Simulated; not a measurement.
# TiO2 (P3_121): further runs, part 2 of 2

Earlier steps stand in the parts before.

### 3 Band structure, r2SCAN+U

Contents of input.yaml:

```yaml
crystal:
  lattice:
    - [5.5822227355, 0.0, 0.0]
    - [-2.7911113678, 4.8343466985, 0.0]
    - [0.0, 0.0, 6.08246788]
  atoms:
    - { symbol: Ti, position: [0.46693675, 0.0, 0.3333333333] }
    - { symbol: Ti, position: [0.0, 0.46693675, 0.6666666667] }
    - { symbol: Ti, position: [0.53306325, 0.53306325, 0.0] }
    - { symbol: O, position: [0.58106572, 0.85143318, 0.1206639333] }
    - { symbol: O, position: [0.72963254, 0.14856682, 0.5460027333] }
    - { symbol: O, position: [0.27036746, 0.41893428, 0.7873306] }
    - { symbol: O, position: [0.85143318, 0.58106572, 0.8793360667] }
    - { symbol: O, position: [0.14856682, 0.72963254, 0.4539972667] }
    - { symbol: O, position: [0.41893428, 0.27036746, 0.2126694] }
hamiltonian:
  xc: r2scan
  pseudopotentials: { kind: paw }
  hubbard: { sites: [{ species: Ti, l: d, u_eff: 6.0 }] }
kpoints:
  mp_grid: { grid: [6, 6, 5] }
  band_path:
    path:
      - [[0.0, 0.0, 0.0], [0.5, 0.0, 0.0], [0.3333333333, 0.3333333333, 0.0], [0.0, 0.0, 0.0], [0.0, 0.0, 0.5], [0.5, 0.0, 0.5], [0.3333333333, 0.3333333333, 0.5], [0.0, 0.0, 0.5]]
      - [[0.5, 0.0, 0.5], [0.5, 0.0, 0.0]]
      - [[0.3333333333, 0.3333333333, 0.0], [0.3333333333, 0.3333333333, 0.5]]
    npoints: 10
scf:
  occupations: { method: fermi_dirac, width: 0.05 }
  n_extra_bands: 22
output:
  forces: true
  stress: true
  eigenvalues: true
  fatbands: false
  write_density: true
  write_potential: true
  elf: true
  volumetric_format: npy
```

Potentials or basis: built-in PAW.

On the command line:

```
$ dft run input.yaml --threads 4 --pin off --max-ram 11264MiB --backend cpu --events-out ev --progress --plain --runs-dir out
```

What it wrote:

```text
Warning: RAYON_NUM_THREADS=4 ignored (pool sized by the plan → 4); use --threads N
Ti: projections on atomic orbitals take those of the free atom [Ne] 3s2 3p6 3d2 4s2, of charge +0.00 (hamiltonian.pseudopotentials.projection_atoms); the dataset's partial waves leave at most 4.1e-7 of an orbital's norm unspanned inside its sphere
O: projections on atomic orbitals take those of the free atom [He] 2s2 2p4, of charge +0.00 (hamiltonian.pseudopotentials.projection_atoms); the dataset's partial waves leave at most 1.9e-8 of an orbital's norm unspanned inside its sphere
scf.n_extra_bands = 22 over 36 filled bands (N_el = 72.0): the run solves 58 bands
Engine: dft, aarch64-unknown-linux-gnu
Pseudopotentials: kind: paw
Pseudopotential: Ti, paw, valence charge 12, recommended cutoff 500 eV (meta_gga), Ti.paw
Pseudopotential: O, paw, valence charge 6, recommended cutoff 500 eV (meta_gga), O.paw
Functional definition: r2SCAN
  parameter k0 = 0.174
  parameter k1 = 0.065
  parameter a1 = 4.9479
  exchange = r2scan_x(k0 = k0, k1 = k1, a1 = a1)
  correlation = r2scan_c
Crystal: 9 atoms, lattice volume = 164.144 Å³
Basis set: ecut = 500 eV, 4157 PW (Γ), exchange–correlation on 180×180×180 points (64 copies of the dense FFT grid, shifted against one another)
Bands: 58, of which v1, the nominal top of the filled ones, is band 36 counted from 1 (35 counted from 0)
Symmetry: 6 space group operations
Space group: P3121 (ITA 152), of the structure as read, at distance tolerance 5.5e-5 Å
k-points: 27 of 180 (time reversal used)
Non-local potential: Ti, projectors of the file, l = 0: 3, l = 1: 2, l = 2: 3, l = 3: 1
Non-local potential: O, projectors of the file, l = 0: 2, l = 1: 2, l = 2: 1
PAW form: soft (Blöchl's): semilocal exchange-correlation on the pseudo side does not see the compensation charge
PAW frozen core: Ti, regenerated for the run's functional (the file was generated under x = pbe(κ = 0.804, μ = 0.2195149727645171), c = pbe(β = 0.06672455060314922))
PAW frozen core: O, regenerated for the run's functional (the file was generated under x = pbe(κ = 0.804, μ = 0.2195149727645171), c = pbe(β = 0.06672455060314922))
PAW one-centre angular grid: Ti, 590 points (default); XC on 160 Gauss nodes
PAW one-centre angular grid: O, 302 points (default); XC on 160 Gauss nodes
Initial density: superposition of atomic densities (chi_scale 0.1, normalization cell, long waves of neutral atoms under a Hubbard term (reshape's long-wave potential 0.02 eV rms, cloud 2.26 Å wide))
Initial wavefunctions: pseudopotential atomic-orbital guess
Functional: x = r2scan, c = r2scan; τ floored in thin density (d = 2e-4 eV/Å³)
SCF iter   1: F=—  HF=-10925.216119 eV  |F-HF|=—  |Δ(HF+E_count)|=         —  Δρ=9.11e-2  dr2=1.53e1  dr2_τ=1.97e0  ethr=3.10e-3  ⟨swp⟩=5.4  Hψ=6208  notcnv=0  defer=131
preconditioner: auto → Resta (q_TF=auto, 2.378 Å⁻¹)  ε∞=3.0  [insulator: Δε(μ)=5.806 eV  Ē_g=14.259 eV  σ=0.050 eV  W_gap=1.00  n_scr=28 (ndim 8)  ℏωp=20.1 eV  f_vac=0.122  D(μ)=0.00/eV (n_scr^D=0)  ε∞_Penn≈3.0]
SCF iter   2: F=—  HF=-10922.705395 eV  |F-HF|=—  |Δ(HF+E_count)|=    2.51e0  Δρ=5.53e-2  dr2=3.60e0  dr2_τ=9.99e-1  ethr=3.10e-3  ⟨swp⟩=4.0  Hψ=3484  notcnv=0  defer=394
SCF iter   3: F=—  HF=-10922.591798 eV  |F-HF|=—  |Δ(HF+E_count)|=   1.14e-1  Δρ=2.20e-2  dr2=8.01e-1  dr2_τ=3.74e-2  ethr=3.10e-3  ⟨swp⟩=2.2  Hψ=1931  notcnv=0  defer=395
SCF iter   4: F=—  HF=-10922.694789 eV  |F-HF|=—  |Δ(HF+E_count)|=   1.03e-1  Δρ=5.42e-3  dr2=7.74e-2  dr2_τ=3.69e-3  ethr=1.11e-3  ⟨swp⟩=2.2  Hψ=2010  notcnv=0  defer=394
SCF iter   5: F=—  HF=-10922.705977 eV  |F-HF|=—  |Δ(HF+E_count)|=   1.12e-2  Δρ=1.60e-3  dr2=5.09e-3  dr2_τ=2.61e-4  ethr=1.07e-4  ⟨swp⟩=2.4  Hψ=2056  notcnv=0  defer=394
SCF iter   6: F=—  HF=-10922.710302 eV  |F-HF|=—  |Δ(HF+E_count)|=   4.33e-3  Δρ=5.41e-4  dr2=5.08e-4  dr2_τ=4.03e-5  ethr=7.07e-6  ⟨swp⟩=2.0  Hψ=1682  notcnv=0  defer=394
SCF iter   7: F=—  HF=-10922.710425 eV  |F-HF|=—  |Δ(HF+E_count)|=   1.22e-4  Δρ=5.90e-5  dr2=6.21e-6  dr2_τ=6.76e-7  ethr=7.05e-7  ⟨swp⟩=2.0  Hψ=1802  notcnv=0  defer=394
SCF iter   8: F=—  HF=-10922.710490 eV  |F-HF|=—  |Δ(HF+E_count)|=   6.55e-5  Δρ=2.34e-5  dr2=9.92e-7  dr2_τ=5.91e-8  ethr=8.63e-9  ⟨swp⟩=2.1  Hψ=2015  notcnv=0  defer=394
SCF iter   9: F=-10922.710490 eV  HF=-10922.710490 eV  |F-HF|=1.08e-8  |Δ(HF+E_count)|=   3.70e-7  Δρ=2.20e-6  dr2=9.53e-9  dr2_τ=7.07e-10  ethr=1.39e-10  ⟨swp⟩=14.4  Hψ=11170  notcnv=0
SCF 1 converged in 9 iterations: F = -10922.710490 eV  dr2 = 9.53e-9
NSCF: frozen V_eff on 93 k-points
SCF converged after 9 iterations
Free energy (F): -10922.710490 eV
Harris-Foulkes:  -10922.710490 eV  (|F-HF|=1.08e-8)
Internal energy: -10922.710490 eV  (E = F + TS)
E sigma→0 (E₀):  -10922.710490 eV
Fermi energy:    3.791477 eV
--- Per-component energies (eV) ---
  E_band       = -1127.529220
  E_kinetic    = 1873.786523
  E_local      = -7677.854879  (includes V_loc(G=0)·N_el)
  E_nonlocal   = 285.894664
  E_hartree    = 3047.056796
  E_xc         = -720.732296
  E_vxc        = -1038.313983  (∫ρ·V_xc dr)
  E_hubbard    = 14.369651  (on-site DFT+U / exact-exchange correction)
  E_vhub       = 10.576464  (the Hubbard potential's part of the band-sum identity)
  E_paw        = -4121.295545  (= ΣΔE_a)
  E_vpaw       = -747.071439  (= ΣTr[D̂ρ^β])
  E_aug_tail   = 0.006235  (compensation charges beyond the density's cutoff)
  E_vtau       = 71.335802  (kinetic-family band-sum trace: ∫τ·v_τ [+ j·A + Jᵃ·Aᵃ] dr)
  E_ewald      = -3622.989623
  E_core_change = -0.952017  (= ΣΔE_core)
  E_smearing   = -0.000000  (= −TS)
  E_closure    = -0.000000  (closes the sum)
  Σ components = -10922.710490   (vs F -10922.710490, Δ=0.00e0)
--- Forces (eV/Å), atoms counted from 1 ---
  atom   1  Ti    -0.04553432    -0.00000000     0.00000000
  atom   2  Ti     0.02276716    -0.03943388     0.00000000
  atom   3  Ti     0.02276716     0.03943388    -0.00000000
  atom   4  O      0.02502280     0.12153235    -0.10234897
  atom   5  O      0.02502280    -0.12153235     0.10234897
  atom   6  O      0.09273870    -0.08243656    -0.10234897
  atom   7  O      0.09273870     0.08243656     0.10234897
  atom   8  O     -0.11776150    -0.03909579    -0.10234897
  atom   9  O     -0.11776150     0.03909579     0.10234897
  max |Σ_I F_I| component: 1.39e-17 eV/Å
--- Stress (GPa, compression-positive) ---
        2.378101       0.000000       0.000000
       -0.000000       2.378101      -0.000000
        0.000000      -0.000000       2.587108
  P = ⅓ Tr σ = 2.4478 GPa (24.478 kbar)
--- Band table (eV; the first three rows and the last of 27) ---
  k-point 0: bands = ["-57.5876", "-57.5757", "-57.5757", "-32.8828", "-32.8608", "-32.8608", "-32.8340", "-32.8340", "-32.7504", "-32.7354", "-32.7277", "-32.7277", "-15.7152", "-15.0917", "-15.0917", "-14.9287", "-14.9287", "-14.8948", "-1.4309", "-1.4309", "-1.3763", "-1.3763", "-1.3570", "-1.1680", "-0.7107", "-0.7107", "-0.7101", "0.0891", "0.0891", "0.2008", "0.4747", "0.6968", "0.6968", "1.0652", "1.0976", "1.0976", "6.2337", "6.4972", "6.4972", "6.7642", "6.9164", "6.9164", "7.2318", "7.2638", "7.2638", "8.0769", "8.2465", "8.4062", "8.4062", "9.7513", "9.7513", "9.7873", "12.0148", "12.0148", "13.2194", "13.2194", "14.1383", "14.3324"]
  k-point 1: bands = ["-57.5869", "-57.5785", "-57.5737", "-32.8801", "-32.8626", "-32.8617", "-32.8521", "-32.8093", "-32.7509", "-32.7407", "-32.7378", "-32.7181", "-15.6776", "-15.2503", "-14.9705", "-14.9317", "-14.9210", "-14.8965", "-1.4336", "-1.4293", "-1.3997", "-1.3776", "-1.3526", "-1.1952", "-0.7412", "-0.6443", "-0.5834", "0.0264", "0.0979", "0.1558", "0.3068", "0.4297", "0.8310", "1.1627", "1.1653", "1.2521", "6.2927", "6.3340", "6.4678", "6.5939", "6.6976", "6.8406", "7.3548", "7.4969", "7.5410", "8.1722", "8.3460", "8.4725", "8.6125", "9.6113", "9.6646", "9.6868", "10.8040", "12.3808", "13.5493", "13.6530", "14.2321", "14.3842"]
  k-point 2: bands = ["-57.5848", "-57.5818", "-57.5727", "-32.8735", "-32.8670", "-32.8662", "-32.8591", "-32.7828", "-32.7597", "-32.7476", "-32.7450", "-32.7123", "-15.5725", "-15.4205", "-14.9328", "-14.9109", "-14.9042", "-14.9020", "-1.4467", "-1.4282", "-1.4209", "-1.3611", "-1.3435", "-1.2645", "-0.7143", "-0.4655", "-0.4125", "-0.0961", "-0.0654", "-0.0105", "0.2426", "0.3336", "0.7517", "1.3120", "1.3509", "1.3674", "6.2375", "6.3300", "6.3527", "6.4452", "6.4640", "6.6540", "7.6579", "7.7934", "7.9317", "8.2886", "8.6475", "8.8368", "8.9387", "9.2541", "9.4264", "9.4639", "9.5531", "12.3747", "13.9654", "14.1971", "14.4451", "14.5704"]
  k-point 26: bands = ["-57.5823", "-57.5778", "-57.5763", "-32.8836", "-32.8693", "-32.8654", "-32.8229", "-32.8100", "-32.7784", "-32.7352", "-32.7261", "-32.7249", "-15.4655", "-15.2371", "-15.1708", "-14.9300", "-14.9253", "-14.9249", "-1.4969", "-1.4599", "-1.3397", "-1.3275", "-1.3041", "-1.2974", "-0.6383", "-0.4776", "-0.4681", "-0.3802", "-0.0724", "-0.0670", "0.5539", "0.6615", "0.7468", "0.9409", "0.9474", "1.0456", "6.6212", "6.8109", "6.9183", "6.9497", "7.0721", "7.1917", "7.3461", "7.6210", "7.7884", "8.0467", "8.2772", "8.9237", "9.1965", "9.2036", "9.2776", "10.5762", "11.0194", "11.0423", "11.4239", "11.8022", "12.2440", "15.6214"]
Occupation matrices written to <dir>
```

Run time: 29 s. Hardware: 4 threads of Arm Neoverse V2, shared host; peak memory 1.7 GiB.

What came out:

- Free energy: -10922.7105 eV
- Pressure: 2.4 GPa
- Largest force: 0.161 eV/Å
- Band gap on the k mesh: 4.80 eV, indirect (least direct gap 4.85 eV)
- Band gap along the path: 4.77 eV, indirect (least direct gap 4.83 eV)

Forces on the atoms (eV/Å):
```
Ti  -0.046  0.000  0.000
Ti   0.023 -0.039  0.000
Ti   0.023  0.039  0.000
O    0.025  0.122 -0.102
O    0.025 -0.122  0.102
O    0.093 -0.082 -0.102
O    0.093  0.082  0.102
O   -0.118 -0.039 -0.102
O   -0.118  0.039  0.102
```

Levels at the corners of the path, in eV from the valence-band top:
| point | band 32 | band 33 | band 34 | band 35 | band 36 | band 37 | band 38 | band 39 | band 40 | band 41 |
| --- | --- | --- | --- | --- | --- | --- | --- | --- | --- | --- |
| Γ | -0.70 | -0.70 | -0.33 | -0.30 | -0.30 | 4.84 | 5.10 | 5.10 | 5.37 | 5.52 |
| M | -0.86 | -0.82 | -0.73 | -0.20 | -0.03 | 4.84 | 4.91 | 5.03 | 5.70 | 5.89 |
| K | -1.05 | -0.91 | -0.33 | -0.33 | -0.07 | 4.77 | 5.10 | 5.10 | 5.69 | 5.81 |
| Γ | -0.70 | -0.70 | -0.33 | -0.30 | -0.30 | 4.84 | 5.10 | 5.10 | 5.37 | 5.52 |
| A | -1.11 | -0.66 | -0.05 | -0.05 | 0.00 | 4.83 | 4.92 | 4.92 | 5.00 | 5.16 |
| L | -0.84 | -0.67 | -0.42 | -0.32 | -0.24 | 5.06 | 5.32 | 5.39 | 5.50 | 5.77 |
| H | -0.68 | -0.68 | -0.52 | -0.52 | -0.35 | 5.41 | 5.43 | 5.43 | 5.67 | 5.70 |
| A | -1.11 | -0.66 | -0.05 | -0.05 | 0.00 | 4.83 | 4.92 | 4.92 | 5.00 | 5.16 |
| L | -0.84 | -0.67 | -0.42 | -0.32 | -0.24 | 5.06 | 5.32 | 5.39 | 5.50 | 5.77 |
| M | -0.86 | -0.82 | -0.73 | -0.20 | -0.03 | 4.84 | 4.91 | 5.03 | 5.70 | 5.89 |
| K | -1.05 | -0.91 | -0.33 | -0.33 | -0.07 | 4.77 | 5.10 | 5.10 | 5.69 | 5.81 |
| H | -0.68 | -0.68 | -0.52 | -0.52 | -0.35 | 5.41 | 5.43 | 5.43 | 5.67 | 5.70 |

Eigenvalues of the final occupation matrices:
```csv
site,spin,trace,eigenvalues
site 1,1,1.01,0.15 0.16 0.22 0.23 0.24
site 2,1,1.01,0.15 0.16 0.22 0.23 0.24
site 3,1,1.01,0.15 0.16 0.22 0.23 0.24
```

Caveat: the PAW data sets come from PBE, with cores solved anew for the run's functional, which leaves a small shift of forces and pressure.

### 4 Band structure, BLYP

input.yaml, as its differences from that of step 3:

```diff
@@ -16,5 +16,4 @@
 hamiltonian:
-  xc: r2scan
+  xc: blyp
   pseudopotentials: { kind: paw }
-  hubbard: { sites: [{ species: Ti, l: d, u_eff: 6.0 }] }
 kpoints:
@@ -35,5 +34 @@
   fatbands: false
-  write_density: true
-  write_potential: true
-  elf: true
-  volumetric_format: npy
```

On the command line:

```
$ dft run input.yaml --threads 4 --pin off --max-ram 11264MiB --backend cpu --events-out ev --progress --plain --runs-dir out
```

Wall time 19 s (4 threads of Arm Neoverse V2, shared host); peak memory 0.78 GiB.

It converged, with:

```yaml
Free_energy: -10947.8425 eV
Pressure: 3.7 GPa
Largest_force: 0.175 eV/Å
Band_gap_on_the_k_mesh: 3.62 eV, indirect (least direct gap 3.64 eV)
Band_gap_along_the_path: 3.56 eV, direct
```

Forces on the atoms (eV/Å):
```
Ti  -0.018  0.000  0.000
Ti   0.009 -0.016  0.000
Ti   0.009  0.016  0.000
O    0.078  0.131 -0.086
O    0.078 -0.131  0.086
O    0.074 -0.133 -0.086
O    0.074  0.133  0.086
O   -0.152  0.002 -0.086
O   -0.152 -0.002  0.086
```

Levels at the corners of the path, in eV from the valence-band top:
| point | band 34 | band 35 | band 36 | band 37 | band 38 | band 39 |
| --- | --- | --- | --- | --- | --- | --- |
| Γ | -0.32 | -0.31 | -0.31 | 3.61 | 4.17 | 4.17 |
| M | -0.79 | -0.19 | -0.03 | 3.83 | 3.84 | 4.14 |
| K | -0.35 | -0.35 | -0.07 | 3.68 | 4.18 | 4.18 |
| Γ | -0.32 | -0.31 | -0.31 | 3.61 | 4.17 | 4.17 |
| A | -0.05 | -0.05 | 0.00 | 3.56 | 3.96 | 3.96 |
| L | -0.43 | -0.29 | -0.25 | 4.10 | 4.31 | 4.35 |
| H | -0.51 | -0.51 | -0.31 | 4.35 | 4.47 | 4.47 |
| A | -0.05 | -0.05 | 0.00 | 3.56 | 3.96 | 3.96 |
| L | -0.43 | -0.29 | -0.25 | 4.10 | 4.31 | 4.35 |
| M | -0.79 | -0.19 | -0.03 | 3.83 | 3.84 | 4.14 |
| K | -0.35 | -0.35 | -0.07 | 3.68 | 4.18 | 4.18 |
| H | -0.51 | -0.51 | -0.31 | 4.35 | 4.47 | 4.47 |

Caveat: the k mesh misses the band edges, so the gap on the mesh is wider than the one along the path; the pressure holds a Pulay correction of +0.5 GPa for the finite cutoff; the PAW data sets come from PBE, with cores solved anew for the run's functional, which leaves a small shift of forces and pressure.

### 5 Overview

| level | U | cutoff (eV) | hubbard projectors | double counting | gap on the mesh (eV) | pressure (GPa) | largest force (eV/Å) |
| --- | --- | --- | --- | --- | --- | --- | --- |
| LDA+U | Ti d U = 3 eV | 420 | ortho-atomic (the default) | fll (the default) | 3.86 | -2.9 | 0.24 |
| r2SCAN+U | Ti d U = 6 eV | 500 | ortho-atomic (the default) | fll (the default) | 4.80 | 2.4 | 0.16 |
| BLYP | - | 420 | - | - | 3.62 | 3.7 | 0.17 |

Alike in all rows: task band structure; potentials or basis built-in PAW; no spin polarisation; cell as given; k mesh 6 × 6 × 5; smearing fermi-dirac 0.05 eV.

On the cell as given the gap runs from 3.56 eV (BLYP) to 4.77 eV (r2SCAN+U). The pressure there spans -2.9 GPa (LDA+U) to 3.7 GPa (BLYP); a positive pressure means that this level wants a larger cell, a negative one a smaller.

Caveats: the PAW data sets come from PBE, with cores solved anew for the run's functional, which leaves a small shift of forces and pressure; the k mesh misses the band edges, so the gap on the mesh is wider than the one along the path (some runs).

Absolute energies hang on the potentials; compare differences alone.
